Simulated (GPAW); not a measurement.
# CsBr (Pm) in GPAW: convergence with convergence criteria

Aim: find how far convergence criteria must go before the results for CsBr settle, at PBE. This setting moves, with any that are tied to it; all else stays.

Everything below comes from runs of GPAW 26.7.0. Logs are shortened: lines on timing, memory, paths and dates and some standing lists are left out, and cuts for length are marked. The log counts tension as positive stress, the text compression.

**1. The cell of the first run**

The typed cell holds 2 atoms: a = 4.326 Å, b = 4.326 Å, c = 4.326 Å, α = 90.00°, β = 90.00°, γ = 90.00°.

The cell comes from a database or a generator and needn't be the stable form of this composition.

The cell isn't the ideal one: atoms moved at random, drawn with an rms of 0.02 Å.

**2. With convergence criteria density=0.001 energy=0.01 eigenstates=0.0001**

File run.py:

```python
from ase import Atoms
from ase.dft.bandgap import bandgap
from ase.io import write
from ase.units import GPa
from gpaw import GPAW, PW

atoms = Atoms(['Cs', 'Br'],
              cell=[[4.32562222, 0.0, 0.0],
                    [0.0, 4.32562222, 0.0],
                    [0.0, 0.0, 4.32562222]],
              scaled_positions=[[-0.004505, 0.001425, 0.002334],
                                [0.501236, 0.49995, 0.502407]],
              pbc=True)

calc = GPAW(mode=PW(600),
            xc='PBE',
            kpts={'size': (4, 4, 4), 'gamma': True},
            occupations={'name': 'fermi-dirac', 'width': 0.05},
            nbands=16,
            convergence={'density': 0.001, 'energy': 0.01, 'eigenstates': 0.0001},
            maxiter=100,
            txt='gpaw.txt')
atoms.calc = calc
energy = atoms.get_potential_energy()
forces = atoms.get_forces()
stress = atoms.get_stress()
calc.write('gs.gpw')
write('result.traj', atoms)
print(f'Energy: {energy:.6f} eV')
print('Forces (eV/A):')
print(forces.round(4))
print('Stress (GPa):', (stress / GPa).round(3))
print('Fermi level:', round(calc.get_fermi_level(), 4), 'eV')
print(f'Gap: {bandgap(calc)[0]:.4f} eV, direct: {bandgap(calc, direct=True)[0]:.4f} eV')
```

Potentials or basis: GPAW PAW data sets (gpaw-data 1.2.1), pw.

Launch:

```console
> OMP_NUM_THREADS=1 python run.py
```

Wall time 15 s (1 thread of Arm Neoverse V1, shared host); peak memory 0.18 GiB.

What came out:

```yaml
Free_energy: -5.9763 eV
Pressure: 0.7 GPa
Largest_force: 0.020 eV/Å
Band_gap_on_the_k_mesh: 4.42 eV, indirect (least direct gap 4.43 eV)
```

**3. With convergence criteria default**

Changes to run.py since step 2:

```diff
@@ -19,3 +19,2 @@
             nbands=16,
-            convergence={'density': 0.001, 'energy': 0.01, 'eigenstates': 0.0001},
             maxiter=100,
```

Potentials or basis: GPAW PAW data sets (gpaw-data 1.2.1), pw.

Launch:

```console
> OMP_NUM_THREADS=1 python run.py
```

Run time: 18 s. Hardware: 1 thread of Arm Neoverse V1, shared host; peak memory 0.18 GiB.

It converged, with:

* Free energy: -5.9763 eV
* Pressure: 0.7 GPa
* Largest force: 0.019 eV/Å
* Band gap on the k mesh: 4.42 eV, indirect (least direct gap 4.43 eV)

**4. With convergence criteria density=1e-05 energy=1e-05**

Changes to run.py since step 3:

```diff
@@ -19,2 +19,3 @@
             nbands=16,
+            convergence={'density': 1e-05, 'energy': 1e-05},
             maxiter=100,
```

Launch:

```console
> OMP_NUM_THREADS=1 python run.py
```

It took 19 s on 1 thread of Arm Neoverse V1, shared host; peak memory 0.18 GiB.

The run converged. Its results:

```yaml
Free_energy: -5.9763 eV
Pressure: 0.7 GPa
Largest_force: 0.019 eV/Å
Band_gap_on_the_k_mesh: 4.42 eV, indirect (least direct gap 4.43 eV)
```

**5. With convergence criteria density=1e-05 forces=0.0001**

Changes to run.py since step 4:

```diff
@@ -19,3 +19,3 @@
             nbands=16,
-            convergence={'density': 1e-05, 'energy': 1e-05},
+            convergence={'density': 1e-05, 'forces': 0.0001},
             maxiter=100,
```

Launch:

```console
> OMP_NUM_THREADS=1 python run.py
```

It took 20 s on 1 thread of Arm Neoverse V1, shared host; peak memory 0.18 GiB.

It converged, with:

```yaml
Free_energy: -5.9763 eV
Pressure: 0.7 GPa
Largest_force: 0.019 eV/Å
Band_gap_on_the_k_mesh: 4.42 eV, indirect (least direct gap 4.43 eV)
```

**6. With convergence criteria density=1e-06 energy=1e-06 eigenstates=1e-10**

Changes to run.py since step 5:

```diff
@@ -19,3 +19,3 @@
             nbands=16,
-            convergence={'density': 1e-05, 'forces': 0.0001},
+            convergence={'density': 1e-06, 'energy': 1e-06, 'eigenstates': 1e-10},
             maxiter=100,
```

Potentials or basis: GPAW PAW data sets (gpaw-data 1.2.1), pw.

Launch:

```console
> OMP_NUM_THREADS=1 python run.py
```

gpaw.txt:

```text
__  _  _
 | _ |_)|_||  |
 |__||  | ||/\| - 26.7.0

Input parameters:
  mode=PW(ecut=600.0),
  convergence={'density': 1e-06, 'energy': 1e-06, 'eigenstates': 1e-10},
  kpts=MonkhorstPack(size=(4, 4, 4), gamma=True),
  maxiter=100,
  nbands=16,
  occupations=Occupations(name='fermi-dirac', width=0.05),
  xc=XC(name='PBE')

Diagonalizing LCAO Hamiltonian
Converting LCAO to pw mode
    .----------.
   /|          |
  / |          |
 *  |          |
 |  |   Br     |
 |  .----------.
 | /          /
 |/          /
 *----------Cs

Atoms  # Å, Bohr magnetons
|   | symbol |         x |        y |        z |    initial magnetic moments |
|---|--------|-----------|----------|----------|-----------------------------|
| 0 |     Cs | -0.019487 | 0.006164 | 0.010096 | ( 0.0000,  0.0000,  0.0000) |
| 1 |     Br |  2.168158 | 2.162595 | 2.173223 | ( 0.0000,  0.0000,  0.0000) |

Unit cell  # Å
| periodic |        x |        y |        z |  lengths |    angles |
|----------|----------|----------|----------|----------|-----------|
|      yes | 4.325622 | 0.000000 | 0.000000 | 4.325622 | 90.000000 |
|      yes | 0.000000 | 4.325622 | 0.000000 | 4.325622 | 90.000000 |
|      yes | 0.000000 | 0.000000 | 4.325622 | 4.325622 | 90.000000 |

Number of symmetries: 1
Symmetry operations  # r_c * U_cc + t_c -> r_c
|   | kind |            matrix            |
|---|------|------------------------------|
| 0 |  E   |  1, 0, 0,  0, 1, 0,  0, 0, 1 |

BZ-sampling:
  Number of BZ points: 64
  Number of IBZ points: 36

  Monkhorst-Pack size: [4, 4, 4]
  Monkhorst-Pack shift: [0.125, 0.125, 0.125]

K-points  # in reciprocal-cell coordinates
|     |                                coordinates |     weight |
|-----|--------------------------------------------|------------|
|   0 | (  0.00000000,   0.00000000,   0.00000000) | 0.01562500 |
|   1 | (  0.00000000,   0.00000000,   0.25000000) | 0.03125000 |
|   2 | (  0.00000000,   0.00000000,   0.50000000) | 0.01562500 |
|   3 | (  0.00000000,   0.25000000,  -0.25000000) | 0.03125000 |
|   4 | (  0.00000000,   0.25000000,   0.00000000) | 0.03125000 |
|   5 | (  0.00000000,   0.25000000,   0.25000000) | 0.03125000 |
|   6 | (  0.00000000,   0.25000000,   0.50000000) | 0.03125000 |
|   7 | (  0.00000000,   0.50000000,   0.00000000) | 0.01562500 |
|   8 | (  0.00000000,   0.50000000,   0.25000000) | 0.03125000 |
|   9 | (  0.00000000,   0.50000000,   0.50000000) | 0.01562500 |
| ... |                                            |            |
|  35 | (  0.50000000,   0.50000000,   0.50000000) | 0.01562500 |

Plane wave coefficients: 2730
Cutoff: 600.0 eV

Spin-components: 1 (collinear spins)
Bands:           16
Projectors:      10
Spin-degeneracy: 2
Datatype:        complex128

Parallelization:
  kpt:    1
  domain: 1
  band:   1

Density:
  Valence electrons: 16.0
  Components: 1
  Grid points: [25 25 25]
  Charge: 0.0  # |e|

Potential:
  Grid points: [25 25 25]

species:
  Cs:
    name:    Caesium
    Z:       55.0
    valence: 9
    core:    46
    charge:  0.0  # [|e|]
    compensation charges:
      type: gauss
      rc: 0.33  # [Å]
      lmax: 2
    cutoffs:
      filter: 2.06  # [Å]
      core: 2.51  # [Å]
    projectors
    | kind |    occ | energy [eV] | rcut [Å] |
    |------|--------|-------------|----------|
    |   5s |  2.000 |     -26.706 |    1.164 |
    |   6s |  1.000 |      -2.085 |    1.164 |
    |   5p |  6.000 |     -13.523 |    1.058 |
    |    p |        |      13.688 |    1.058 |
    |    d |        |       0.000 |    1.058 |

    Using partial waves for Cs as LCAO basis

  Br:
    name:    Bromine
    Z:       35.0
    valence: 7
    core:    28
    charge:  0.0  # [|e|]
    compensation charges:
      type: gauss
      rc: 0.35  # [Å]
      lmax: 2
    cutoffs:
      filter: 1.98  # [Å]
      core: 2.38  # [Å]
    projectors
    | kind |    occ | energy [eV] | rcut [Å] |
    |------|--------|-------------|----------|
    |   4s |  2.000 |     -20.121 |    1.111 |
    |   4p |  5.000 |      -7.861 |    1.111 |
    |    s |        |       7.091 |    1.111 |
    |    p |        |      19.351 |    1.111 |
    |    d |        |       0.000 |    1.111 |

    Using partial waves for Br as LCAO basis

Reference energy: -282702.324215  # eV

eigensolver:
  PPCG
  Converge bands: occupied
  niter=2

density mixing:
  MSR1-Mixer
  Pratt-step length: 0.05
  Maximum mixing coefficient: 0.75
  Old densities: 10
  SVD Regularization: 0.005
  Good broyden scale: 1.0
  Trust region scale: 1.0
  Backstep threshold: 4.0
  History deletion threshold: 6.0
  Fourier metric: weight=20.0, sigma=0.015

occupation numbers:
  Fermi-Dirac:
    width: 0.0500  # eV

poisson solver:
  ecut: 4800.0  # eV

xc functional:
  name: PBE with 2 nearest neighbor stencil

convergence criteria:
- Maximum integral of absolute [dens]ity change: 1e-06 electrons / valence electron
- Maximum [total energy] change in last 3 cyles: 1e-06 eV / valence electron
- Maximum integral of absolute [eigenst]ate change: 1e-10 eV^2 / valence electron
maximum number of iterations: 100

SCF iterations
|iter     | |      energy | eigst |  dens |
|---------|-|-------------|-------|-------|
|iter:   1| |   -6.337390 | -1.02 |       |
|iter:   2| |   -6.272146 | -3.15 | -1.24 |
|iter:   3| |   -5.979301 | -2.16 | -1.28 |
|iter:   4| |   -5.975738 | -3.73 | -1.75 |
|iter:   5| |   -5.976152 | -4.38 | -2.16 |
|iter:   6| |   -5.976270 | -5.13 | -2.78 |
|iter:   7| |   -5.976281 | -6.29 | -3.40 |
|iter:   8| |   -5.976282c| -7.50 | -4.06 |
|iter:   9| |   -5.976282c| -8.86 | -5.02 |
|iter:  10| |   -5.976282c| -9.82 | -5.48 |
|iter:  11| |   -5.976282c|-10.39c| -6.43c|

Converged in 11 steps
Energy contributions relative to reference atoms: (reference = -282702.324215)

Energy contributions:
  Kinetic:           8.034521
  Coulomb:          -7.379275
  Zero:             -0.038807
  External:          0.000000
  Xc:               -6.592721
  Entropy:          -0.000000
  Spinorbit:         0.000000
  ----------------------------
  Free energy:      -5.976282
  Extrapolated:     -5.976282

dipole moment: (23.747821, -24.144508, -24.031017)  # |e|*Ang

Fermi level: 3.889
Eigenvalues  # (at kpt = [0.000, 0.000, 0.000])
| band index |      eig [eV] | occ [0-2] |
|------------|---------------|-----------|
|          0 |       -17.727 |     2.000 |
|          1 |       -10.256 |     2.000 |
|          2 |        -4.362 |     2.000 |
|          3 |        -4.362 |     2.000 |
|          4 |        -4.362 |     2.000 |
|          5 |         2.058 |     2.000 |
[... 8 lines left out ...]
|         14 |        14.071 |     0.000 |
|         15 |        14.075 |     0.000 |

Gap: 4.419 eV
Transition (v -> c):
  (s=0, k=9, n=7, [0.00, 0.50, 0.50]) -> (s=0, k=0, n=8, [0.00, 0.00, 0.00])
Direct/indirect transitions are different
Direct gap: 4.429 eV
Transition at: (s=0, k=0, n=7, [0.00, 0.00, 0.00])

Forces  # eV/Ang
|        x |        y |        z |
|----------|----------|----------|
|  0.01880 | -0.00483 |  0.00026 |  # Cs   0
| -0.01883 |  0.00485 | -0.00024 |  # Br   1

Stress tensor  # eV/Ang^3
|         x |         y |         z |
|-----------|-----------|-----------|
| -0.004087 |  0.000008 | -0.000000 |
|  0.000008 | -0.004094 |  0.000000 |
| -0.000000 |  0.000000 | -0.004094 |

# Writing to gs.gpw (mode='')
```

Wall time 23 s (1 thread of Arm Neoverse V1, shared host); peak memory 0.18 GiB.

What came out:

- Free energy: -5.9763 eV
- Pressure: 0.7 GPa
- Largest force: 0.019 eV/Å
- Band gap on the k mesh: 4.42 eV, indirect (least direct gap 4.43 eV)

**7. Result**

| convergence criteria | energy less the tightest run, at zero smearing (meV/atom) | SCF cycles | CPU time (s) | peak memory (GiB) |
| --- | --- | --- | --- | --- |
| density=0.001 energy=0.01 eigenstates=0.0001 | 0.00 | 7 | 15 | 0.18 |
| default | 0.00 | 8 | 18 | 0.18 |
| density=1e-05 energy=1e-05 | 0.00 | 9 | 19 | 0.18 |
| density=1e-05 forces=0.0001 | 0.00 | 10 | 20 | 0.18 |
| density=1e-06 energy=1e-06 eigenstates=1e-10 | 0.00 | 11 | 23 | 0.18 |

Against the tightest run, the energy stays within 1 meV/atom from density=0.001 energy=0.01 eigenstates=0.0001 on. The tightest run that finished is the yardstick and may itself not be fully converged.

Caveats: spin-orbit coupling is left out, which moves the levels of the heavy elements.
